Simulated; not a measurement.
# Relaxation of TiPbO₃

Level of theory: DFT PBE, scalar-relativistic, plane waves, PAW. (420 eV cutoff, 8×8×8 k-mesh, Gaussian smearing of 0.02 eV, no spin polarisation)

What was changed: biaxial strain in the a-b plane, c and atoms relaxed: +4.5 %.

Spin–orbit coupling is left out, which can shift energies with elements as heavy as these.

Command:

```bash
dft run input.yaml --threads 1 --pin off --max-ram 2560MiB --backend cpu --events-out ev --progress --plain --runs-dir out
```

Input:

```yaml
crystal:
  lattice:
    - [4.1450091355, 0.0, 0.0]
    - [0.0, 4.1450091355, 0.0]
    - [0.0, 0.0, 3.8594199893]
  atoms:
    - { symbol: Ti, position: [0.5, 0.5, 0.5] }
    - { symbol: Pb, position: [0.0, 0.0, 0.0] }
    - { symbol: O, position: [0.5, 0.0, 0.5] }
    - { symbol: O, position: [0.5, 0.5, 0.0] }
    - { symbol: O, position: [0.0, 0.5, 0.5] }
basis:
  ecutwfc: 420
kpoints:
  mp_grid: { grid: [8, 8, 8] }
hamiltonian:
  xc: pbe
scf:
  occupations: { method: gaussian, width: 0.02 }
output:
  forces: true
  stress: true
  eigenvalues: true
relax:
  adjacent_minimum: "off"
  f_tol: 0.008
  max_steps: 40
  cell: { stress_tol: 0.015, fix: [a, b, gamma] }
```

F is the free energy. Steps run on the plane waves of an earlier cell, but the last one, and at times one on the way, on a freshly chosen basis, so a repeated geometry can differ a little in energy. The held parts of the cell keep their stress, so P needn't end at zero.

Steps:

| step | F − F(1) (eV) | largest force component (eV/Å) | V (Å³/atom) | P (GPa) |
| --- | --- | --- | --- | --- |
| 1 | 0.0000 | 0.000 | 13.262 | -8.10 |
| 2 | -0.0017 | 0.000 | 13.227 | -7.65 |
| 3 | -0.0023 | 0.000 | 13.205 | -7.35 |
| 4 | -0.0012 | 0.000 | 13.205 | -7.38 |
| 5 | -0.0012 | 0.000 | 13.203 | -7.36 |
| 6 | -0.0012 | 0.000 | 13.203 | -7.36 |

Relaxed structure:

```cif
data_structure
_symmetry_space_group_name_H-M 'P 1'
_symmetry_Int_Tables_number 1
_cell_length_a 4.1450
_cell_length_b 4.1450
_cell_length_c 3.8424
_cell_angle_alpha 90.000
_cell_angle_beta 90.000
_cell_angle_gamma 90.000
_cell_volume 66.02
loop_
_atom_site_label
_atom_site_type_symbol
_atom_site_fract_x
_atom_site_fract_y
_atom_site_fract_z
_atom_site_occupancy
Ti1 Ti 0.50000 0.50000 0.50000 1
Pb1 Pb 0.00000 0.00000 0.00000 1
O1 O 0.50000 0.00000 0.50000 1
O2 O 0.50000 0.50000 0.00000 1
O3 O 0.00000 0.50000 0.50000 1
```

The structure is tetragonal, space group P4/mmm (No. 123). Conventional cell: a = 4.145 Å, b = 4.145 Å, c = 3.842 Å, α = 90.00°, β = 90.00°, γ = 90.00°. Around Ti (site symmetry 4/mmm) lie 6 O at 1.92 to 2.07 Å. Around Pb (site symmetry 4/mmm) lie 12 O at 2.83 to 2.93 Å. O (site symmetry mmm) has 2 Ti at 2.07 Å as nearest neighbours. Around O (site symmetry 4/mmm) lie 2 Ti at 1.92 Å.

The run converged. The run took 42 s on 1 thread of Arm Neoverse V2, on a shared host, peak memory 0.42 GiB.